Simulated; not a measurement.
# PdPt (R-3m): convergence with wavefunction cutoff

Aim: find how far wavefunction cutoff must go before the results for PdPt settle, at r2SCAN. This setting moves, with any that are tied to it; all else stays.

All numbers are computed with an electronic-structure code; they aren't measurements. Logs are shortened: lines on timing, memory, paths and dates and some standing lists are left out, and cuts for length are marked.

**1. The structure**

It takes space group R-3m (No. 166, trigonal). Conventional cell: a = 2.767 Å, b = 2.767 Å, c = 13.681 Å, α = 90.00°, β = 90.00°, γ = 120.00°. Pt (site symmetry -3m) has 6 Pt at 2.77 Å and 6 Pd at 2.78 Å as nearest neighbours. Around Pd (site symmetry -3m) lie 6 Pd at 2.77 Å and 6 Pt at 2.78 Å.

The cell comes from a database or a generator and needn't be the stable form of this composition.

**2. With wavefunction cutoff 200 eV**

Input file input.yaml:

```yaml
crystal:
  lattice:
    - [1.3834012978, 0.7987071117, 4.5603668681]
    - [-1.3834012978, 0.7987071117, 4.5603668681]
    - [0.0, -1.5974142234, 4.5603668681]
  atoms:
    - { symbol: Pt, position: [0.5, 0.5, 0.5] }
    - { symbol: Pd, position: [0.0, 0.0, 0.0] }
hamiltonian:
  xc: r2scan
  pseudopotentials: { kind: paw }
kpoints:
  mp_grid: { grid: [9, 9, 9] }
scf:
  occupations: { method: gaussian, width: 0.05 }
output:
  forces: true
  stress: true
  eigenvalues: true
basis:
  ecutwfc: "200 eV"
```

Potentials or basis: built-in PAW.

Command:

```
dft run input.yaml --threads 2 --pin off --max-ram 5632MiB --backend cpu --events-out ev --progress --plain --runs-dir out
```

What it wrote:

```text
Warning: basis.ecutwfc = 200 eV is below the records' recommended 500 eV, and the density's cutoff is lower with it unless basis.ecutrho_ratio is high enough to keep the records' density cutoff: compare with a run at a higher cutoff
Warning: RAYON_NUM_THREADS=2 ignored (pool sized by the plan → 2); use --threads N
basis.fft_grid_basis auto: the FFT boxes are laid along the combinations [[1, 0, -1], [0, 1, -1], [0, 0, 1]] of the cell's own vectors, 2.767, 2.767 and 4.832 Å long. The dense box has 15×15×24 points. Along the cell's own vectors, as sized, it would have 24×24×24, 2.56 times as many. Of the 12 symmetry operations that the crystal satisfies within crystal.symmetry.tolerance (time reversal apart; of a slab, those that keep its plane) the dense box along the cell's own vectors carries 12, and the one as laid loses 8 of those. basis.fft_grid_basis: typed keeps the cell's own vectors: state it where this run's energies or levels are differenced outside the engine with another run's, or held beside a run that keeps those vectors.
Engine: dft, x86_64-unknown-linux-gnu
Pseudopotentials: kind: paw
Pseudopotential: Pt, paw, valence charge 18, recommended cutoff 500 eV (meta_gga), Pt.paw
Pseudopotential: Pd, paw, valence charge 18, recommended cutoff 500 eV (meta_gga), Pd.paw
Functional definition: r2SCAN
  parameter k0 = 0.174
  parameter k1 = 0.065
  parameter a1 = 4.9479
  exchange = r2scan_x(k0 = k0, k1 = k1, a1 = a1)
  correlation = r2scan_c
Crystal: 2 atoms, lattice volume = 30.233 Å³
Basis set: ecut = 200 eV, 203 PW (Γ), FFT grids on a1−a3, a2−a3, a3, exchange–correlation on 60×60×96 points (64 copies of the dense FFT grid, shifted against one another)
Bands: 22, of which v1, the nominal top of the filled ones, is band 18 counted from 1 (17 counted from 0)
Symmetry: 12 space group operations
Space group: R-3m (ITA 166), of the structure as read, at distance tolerance 3.1e-5 Å
k-points: 85 of 729
Non-local potential: Pt, projectors of the file, l = 0: 3, l = 1: 2, l = 2: 2, l = 3: 1
Non-local potential: Pd, projectors of the file, l = 0: 2, l = 1: 2, l = 2: 2, l = 3: 1
PAW form: soft (Blöchl's): semilocal exchange-correlation on the pseudo side does not see the compensation charge
PAW frozen core: Pt, regenerated for the run's functional (the file was generated under x = pbe(κ = 0.804, μ = 0.2195149727645171), c = pbe(β = 0.06672455060314922))
PAW frozen core: Pd, regenerated for the run's functional (the file was generated under x = pbe(κ = 0.804, μ = 0.2195149727645171), c = pbe(β = 0.06672455060314922))
PAW one-centre angular grid: Pt, 590 points (default); XC on 160 Gauss nodes
PAW one-centre angular grid: Pd, 590 points (default); XC on 160 Gauss nodes
[... 19 lines left out ...]
E sigma→0 (E₀):  -19499.342442 eV
Entropy (-TS):   -0.002958 eV (-1.479 meV/atom)
Fermi energy:    20.736209 eV
--- Per-component energies (eV) ---
  E_band       = -341.144986
  E_kinetic    = 1212.302875
  E_local      = -3188.248699  (includes V_loc(G=0)·N_el)
  E_nonlocal   = 348.263219
  E_hartree    = 1226.953243
  E_xc         = -422.687711
  E_vxc        = -587.932928  (∫ρ·V_xc dr)
  E_paw        = -13225.476977  (= ΣΔE_a)
  E_vpaw       = -619.043156  (= ΣTr[D̂ρ^β])
  E_aug_tail   = 0.016155  (compensation charges beyond the density's cutoff)
  E_vtau       = 39.588551  (kinetic-family band-sum trace: ∫τ·v_τ [+ j·A + Jᵃ·Aᵃ] dr)
  E_ewald      = -5449.779487
  E_core_change = -0.683581  (= ΣΔE_core)
  E_smearing   = -0.002958  (= −TS)
  E_closure    = 0.000000  (closes the sum)
  Σ components = -19499.343920   (vs F -19499.343920, Δ=0.00e0)
--- Forces (eV/Å), atoms counted from 1 ---
  atom   1  Pt    -0.00000000     0.00000000     0.00000000
  atom   2  Pd    -0.00000000     0.00000000     0.00000000
  max |Σ_I F_I| component: 7.60e-29 eV/Å
--- Stress (GPa, compression-positive) ---
       -7.194351       0.000000      -0.000000
        0.000000      -7.194351      -0.000000
        0.000000      -0.000000      -4.831433
  P = ⅓ Tr σ = -6.4067 GPa (-64.067 kbar)
--- Band table (eV; the first three rows and the last of 85) ---
  k-point 0: bands = ["-82.0427", "-67.9837", "-34.6448", "-34.4252", "-34.4252", "-32.1803", "-31.8035", "-31.8035", "12.0480", "14.9425", "17.1441", "17.1441", "17.2293", "18.0814", "18.0814", "18.8797", "18.8797", "21.3527", "21.3527", "21.9751", "27.6571", "37.0727"]
  k-point 1: bands = ["-82.0337", "-67.9803", "-34.6388", "-34.4421", "-34.3953", "-32.1372", "-31.8435", "-31.7873", "12.5605", "15.1808", "17.1198", "17.5549", "17.6099", "17.9143", "17.9828", "19.2252", "19.3096", "19.3874", "20.8206", "23.6785", "27.6673", "37.6336"]
  k-point 2: bands = ["-82.0150", "-67.9710", "-34.6148", "-34.4367", "-34.4116", "-32.1063", "-31.8109", "-31.7925", "13.8093", "15.8738", "16.8603", "17.2385", "18.0419", "18.3746", "18.3980", "18.8648", "19.1483", "19.8845", "20.3057", "25.4644", "28.5032", "35.7008"]
  k-point 84: bands = ["-82.0114", "-67.9800", "-34.4838", "-34.3812", "-34.3479", "-32.0112", "-31.7880", "-31.7445", "13.5442", "15.9530", "16.9893", "17.5221", "17.8242", "18.0585", "18.2891", "18.7146", "19.3213", "19.5149", "20.1218", "20.5865", "35.4324", "36.3731"]
```

Run time: 0.89 s. Hardware: 2 threads of Intel Xeon 6975P-C (Granite Rapids), shared host; peak memory 0.36 GiB.

Results:

- Free energy: -19499.3439 eV
- Pressure: -6.4 GPa
- Band gap on the k mesh: none (metal or under the smearing width)

**3. With wavefunction cutoff 250 eV**

input.yaml, as its differences from that of step 2:

```diff
@@ -20,2 +20,2 @@
 basis:
-  ecutwfc: "200 eV"
+  ecutwfc: "250 eV"
```

Potentials or basis: built-in PAW.

Command:

```
dft run input.yaml --threads 2 --pin off --max-ram 5632MiB --backend cpu --events-out ev --progress --plain --runs-dir out
```

Run time: 0.91 s. Hardware: 2 threads of Intel Xeon 6975P-C (Granite Rapids), shared host; peak memory 0.38 GiB.

Results:

```
Free energy            : -19519.3066 eV
Pressure               : 2.6 GPa
Band gap on the k mesh : none (metal or under the smearing width)
```

**4. With wavefunction cutoff 300 eV**

input.yaml, as its differences from that of step 3:

```diff
@@ -20,2 +20,2 @@
 basis:
-  ecutwfc: "250 eV"
+  ecutwfc: "300 eV"
```

Command:

```
dft run input.yaml --threads 2 --pin off --max-ram 5632MiB --backend cpu --events-out ev --progress --plain --runs-dir out
```

It took 1.1 s on 2 threads of Intel Xeon 6975P-C (Granite Rapids), shared host; peak memory 0.39 GiB.

Results:

```
Free energy            : -19522.2994 eV
Pressure               : -1.9 GPa
Band gap on the k mesh : none (metal or under the smearing width)
```

**5. With wavefunction cutoff 350 eV**

input.yaml, as its differences from that of step 4:

```diff
@@ -20,2 +20,2 @@
 basis:
-  ecutwfc: "300 eV"
+  ecutwfc: "350 eV"
```

Command:

```
dft run input.yaml --threads 2 --pin off --max-ram 5632MiB --backend cpu --events-out ev --progress --plain --runs-dir out
```

It took 1.3 s on 2 threads of Intel Xeon 6975P-C (Granite Rapids), shared host; peak memory 0.42 GiB.

Results:

```yaml
Free_energy: -19522.6123 eV
Pressure: -1.4 GPa
Band_gap_on_the_k_mesh: none (metal or under the smearing width)
```

**6. With wavefunction cutoff 400 eV**

input.yaml, as its differences from that of step 5:

```diff
@@ -20,2 +20,2 @@
 basis:
-  ecutwfc: "350 eV"
+  ecutwfc: "400 eV"
```

Potentials or basis: built-in PAW.

Command:

```
dft run input.yaml --threads 2 --pin off --max-ram 5632MiB --backend cpu --events-out ev --progress --plain --runs-dir out
```

It took 1.5 s on 2 threads of Intel Xeon 6975P-C (Granite Rapids), shared host; peak memory 0.45 GiB.

Results (log left out):

| Quantity | Value |
| --- | --- |
| Free energy | -19522.6332 eV |
| Pressure | -1.3 GPa |
| Band gap on the k mesh | none (metal or under the smearing width) |

**7. With wavefunction cutoff 450 eV**

input.yaml, as its differences from that of step 6:

```diff
@@ -20,2 +20,2 @@
 basis:
-  ecutwfc: "400 eV"
+  ecutwfc: "450 eV"
```

Command:

```
dft run input.yaml --threads 2 --pin off --max-ram 5632MiB --backend cpu --events-out ev --progress --plain --runs-dir out
```

Wall time 1.6 s (2 threads of Intel Xeon 6975P-C (Granite Rapids), shared host); peak memory 0.46 GiB.

Results (log left out):

```yaml
Free_energy: -19522.6398 eV
Pressure: -1.3 GPa
Band_gap_on_the_k_mesh: none (metal or under the smearing width)
```

**8. With wavefunction cutoff 500 eV**

input.yaml, as its differences from that of step 7:

```diff
@@ -20,2 +20,2 @@
 basis:
-  ecutwfc: "450 eV"
+  ecutwfc: "500 eV"
```

Command:

```
dft run input.yaml --threads 2 --pin off --max-ram 5632MiB --backend cpu --events-out ev --progress --plain --runs-dir out
```

Wall time 2 s (2 threads of Intel Xeon 6975P-C (Granite Rapids), shared host); peak memory 0.51 GiB.

The run converged. Its results:

```
Free energy            : -19522.6463 eV
Pressure               : -1.3 GPa
Band gap on the k mesh : none (metal or under the smearing width)
```

**9. With wavefunction cutoff 600 eV**

input.yaml, as its differences from that of step 8:

```diff
@@ -20,2 +20,2 @@
 basis:
-  ecutwfc: "500 eV"
+  ecutwfc: "600 eV"
```

Potentials or basis: built-in PAW.

Command:

```
dft run input.yaml --threads 2 --pin off --max-ram 5632MiB --backend cpu --events-out ev --progress --plain --runs-dir out
```

It took 2.2 s on 2 threads of Intel Xeon 6975P-C (Granite Rapids), shared host; peak memory 0.52 GiB.

Results (log left out):

```yaml
Free_energy: -19522.6520 eV
Pressure: -1.3 GPa
Band_gap_on_the_k_mesh: none (metal or under the smearing width)
```

**10. With wavefunction cutoff 800 eV**

input.yaml, as its differences from that of step 9:

```diff
@@ -20,2 +20,2 @@
 basis:
-  ecutwfc: "600 eV"
+  ecutwfc: "800 eV"
```

Command:

```
dft run input.yaml --threads 2 --pin off --max-ram 5632MiB --backend cpu --events-out ev --progress --plain --runs-dir out
```

It took 3.3 s on 2 threads of Intel Xeon 6975P-C (Granite Rapids), shared host; peak memory 0.61 GiB.

Results (log left out):

| Item | Value |
| --- | --- |
| Free energy | -19522.6552 eV |
| Pressure | -1.3 GPa |
| Band gap on the k mesh | none (metal or under the smearing width) |

**11. Result**

| wavefunction cutoff | energy less the tightest run, at zero smearing (meV/atom) | pressure (GPa) | SCF cycles | CPU time (s) | peak memory (GiB) |
| --- | --- | --- | --- | --- | --- |
| 200 eV | 11655.51 | -6.41 | 9 | 1.6 | 0.36 |
| 250 eV | 1674.26 | 2.59 | 8 | 1.7 | 0.38 |
| 300 eV | 177.92 | -1.90 | 8 | 2.1 | 0.39 |
| 350 eV | 21.43 | -1.43 | 8 | 2.4 | 0.42 |
| 400 eV | 10.96 | -1.32 | 8 | 2.8 | 0.45 |
| 450 eV | 7.69 | -1.32 | 8 | 3 | 0.46 |
| 500 eV | 4.44 | -1.31 | 8 | 3.7 | 0.51 |
| 600 eV | 1.60 | -1.30 | 8 | 4.1 | 0.52 |
| 800 eV | 0.00 | -1.32 | 8 | 6.2 | 0.61 |

Against the tightest run, the pressure stays within 0.1 GPa from 400 eV on. Not settled before the last step: the energy (to 1 meV/atom). The tightest run that finished is the yardstick and may itself not be fully converged.

Caveats: the PAW data sets come from PBE, with cores solved anew for the run's functional, which leaves a small shift of forces and pressure.
